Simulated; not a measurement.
Field gradients at the nuclei in AlHSO₅

The cell is a Materials Project structure (computed, not necessarily an observed phase), atoms as given.

Space group C2/c (No. 15); a = 7.1572, b = 7.2549, c = 7.0754 Å, β = 119.00°.

| site | Wyckoff | site symmetry | x | y | z |
| --- | --- | --- | --- | --- | --- |
| Al | 4b | -1 | 0.5000 | 0.0000 | 0.0000 |
| H | 4e | 2 | 0.5000 | 0.7806 | 0.2500 |
| S | 4e | 2 | 0.5000 | 0.3691 | 0.2500 |
| O7 | 8f | 1 | 0.1873 | 0.9920 | 0.3495 |
| O11 | 8f | 1 | 0.5095 | 0.2510 | 0.0834 |
| O15 | 4e | 2 | 0.5000 | 0.9152 | 0.2500 |

One atom of each set is listed; the run and its k-mesh use a cell of 16 atoms with edges of 5.10, 5.10, 7.08 Å.

All values are calculated (DFT, r2SCAN, plane waves and PAW (field gradients read without the response of the frozen cores, which leaves them typically 4 to 6 % off), scalar-relativistic, 500 eV cutoff, Γ-centred 5×5×4 k-points, Fermi–Dirac smearing 0.02 eV), not measured.

C_Q = eQV_zz/h, which is 24.18 MHz for Q = 1 b and V_zz = 10²¹ V/m²; η = (V_xx − V_yy)/V_zz. ν_Q = 3|C_Q|/[2I(2I − 1)].

²⁷Al: I = 5/2, Q = 146.6 mb; ²H: I = 1, Q = 2.858 mb; ³³S: I = 3/2, Q = -69.40 mb; ¹⁷O: I = 5/2, Q = -25.58 mb. Quadrupole moments are those of Pyykkö's year-2017 table.

| site | atoms | first shell | C_Q (MHz) | η | ν_Q (MHz) |
| --- | --- | --- | --- | --- | --- |
| Al | 2 | 6 O at 1.87–1.96 Å | -9.89 | 0.44 | 1.48 |
| H | 2 | 1 O at 0.98 Å; also 2 O at 2.34 Å | 0.266 | 0.12 | 0.399 |
| S | 2 | 4 O at 1.47–1.49 Å | -2.22 | 0.93 | 1.11 |
| O7 | 4 | 1 S at 1.47 Å, 1 Al at 1.96 Å, angle 144° | -9.76 | 0.10 | 1.46 |
| O11 | 4 | 1 S at 1.49 Å, 1 Al at 1.91 Å, angle 142° | -9.62 | 0.08 | 1.44 |
| O15 | 2 | 1 H at 0.98 Å, 2 Al at 1.87 Å | 8.04 | 0.91 | 1.21 |

At O7 and O11 V_zz points along the shorter of its two bonds, to S (within 5°) in each case. At H V_zz points along its bond to O (within 1°).

At this cell the r2SCAN pressure is -5 GPa, so with r2SCAN the cell would shrink if it were relaxed. The entry's cell may itself be off. The largest force is 0.5 eV/Å, so the atoms aren't at the calculated equilibrium and relaxing them would move these values.

The run took 22 s of wall time (22 s of CPU time) and 0.94 GiB at its peak, on 1 thread of AMD EPYC 9R14 (Zen 4) (x86_64; 16 cores open to the job, memory cap 3.0 GiB, no GPU), a shared host with a load of 0.3 a core.
